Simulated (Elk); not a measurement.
**BeS under changes of volume**

One of the cells (14.546 Å³/atom); the others are scaled copies at fixed shape and fractional positions:

```xyz
2
Lattice="0.0000 2.4411 2.4411 2.4411 0.0000 2.4411 2.4411 2.4411 0.0000" Properties=species:S:1:pos:R:3 pbc="T T T"
S     3.6616    3.6616    3.6616
Be    0.0000    0.0000    0.0000
```

- Program: Elk 11.2.3 (patched build)
- Functional: PBE
- Potentials or basis: APW+lo
- rgkmax: 8
- k mesh: 9 × 9 × 9
- Occupations: fermi-dirac, width 0.05 eV
- Spin: no spin polarisation

| volume (Å³/atom) | energy over the lowest point (meV/atom) | gap on the mesh (eV) |
| --- | --- | --- |
| 13.405 | 27.60 | 3.09 |
| 13.690 | 14.63 | 3.13 |
| 13.975 | ? | ? |
| 14.546 | 0.00 | 3.26 |
| 14.831 | 2.01 | 3.30 |
| 15.116 | 6.98 | 3.33 |

Q: What does the run at 13.975 Å³/atom give?

A: Energy over the lowest point 5.96 meV/atom; gap on the mesh 3.18 eV.

Worked out: A Birch-Murnaghan fit of order 3 (a polynomial in V^(-2/3)) to the other rows has its minimum at 14.51 Å³/atom with B0 = V·E''(V) = 93 GPa and B' = 3.8. It gives 5.97 meV/atom at 13.975 Å³/atom, against the run's 5.96. A straight line through the other rows of the gap, of slope 2.04 eV per unit of ln V, gives 3.17 eV, against the run's 3.18.

Energies are extrapolated to zero smearing.

Caveats: an odd mesh through Γ misses points on the zone boundary, where band edges often lie; some core charge leaks from the spheres.

Cost: 6 timed runs behind this (PBE equation of state; inputs of 2 atoms) took 12 to 15 s of wall time each (median 13 s), on 2 threads of AMD EPYC 9R45 (Zen 5). Launch command: `OMP_NUM_THREADS=2 elk`. The hosts were shared, so the times are rough.
